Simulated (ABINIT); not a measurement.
A run of ABINIT 10.8.3 (patched build):

run.abi

```
# Pseudopotentials
pp_dirpath "./"
pseudos "Sn.upf, S.upf"

# Structure
acell 3*1.0
rprim
     6.8767133675     0.0000000000     0.0000000000
    -3.4383566838     5.9554084709     0.0000000000
     0.0000000000     0.0000000000    11.0889128993
ntypat 2
znucl 50 16
natom 3
typat 1 2 2
xred
     0.0000000000     0.0000000000     0.0000000000
     0.6666666667     0.3333333333     0.7500000000
     0.3333333333     0.6666666667     0.2500000000

# Plane-wave basis
ecut 32.0

# k points
kptopt 1
ngkpt 6 6 4
nshiftk 1
shiftk 0.0 0.0 0.0

# Exchange and correlation
ixc 7

# Bands and occupations
nband 17
occopt 3
tsmear 0.00183747

# SCF cycle
nstep 100
tolvrs 1.0e-10

# Output
iomode 3
prtwf 0
prtden 0
prteig 0
prtebands 0
```

Potentials or basis: PseudoDojo NC SR LDA v0.4.1 standard.

Launch:

```console
$ abinit run.abi > log 2>&1
```

Hardware: 1 thread of Arm Neoverse V2, on a shared host.

Problem. How long does it take, and how much memory?

Solution. Run time: 41 s on 1 thread of Arm Neoverse V2 (shared host), peak memory 0.09 GiB. Counts: scf iterations 10, mpi ranks 1, k points 24, bands 17, plane waves 3944.
